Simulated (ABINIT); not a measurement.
Crystal: TlBr.

```xyz
2
Lattice="3.9800 0.0000 0.0000 0.0000 3.9800 0.0000 0.0000 0.0000 3.9800" Properties=species:S:1:pos:R:3 pbc="T T T"
Tl    0.0000    0.0000    0.0000
Br    1.9900    1.9900    1.9900
```

Program: ABINIT 10.8.3 (patched build). Alike in all runs: task single point; cell as given; k mesh 5 × 5 × 5; smearing fermi-dirac 0.05 eV.

Task: Order these runs on this cell by their band gap on the k mesh, lowest first.
A. level PBE; potentials or basis PseudoDojo NC SR PBE v0.4.1 standard; spin off; cutoff (eV) 735
B. level PBE; potentials or basis JTH PAW PBE v2.0; spin SOC, no magnetisation; cutoff (eV) 517; fine-grid cutoff 1034.03 eV
C. level LDA; potentials or basis PseudoDojo NC SR LDA v0.4.1 standard; spin off; cutoff (eV) 735

Result: B (2.26 eV), C (2.44 eV), A (2.62 eV).

Caveats: an odd mesh through Γ misses points on the zone boundary, where band edges often lie; spin-orbit coupling is left out, which as a rule narrows the gap of such compounds by several tenths of an eV (some runs).

Wall times with 2 atoms in the input: LDA single point, 12 s; PBE single point, 26 s; PBE single point with spin-orbit coupling, 36 s. They ran on one thread of Intel Xeon at 2.7 GHz. Launch command: `abinit run.abi > log 2>&1`. Each time covers all that its run computed. The hosts were shared with other jobs.
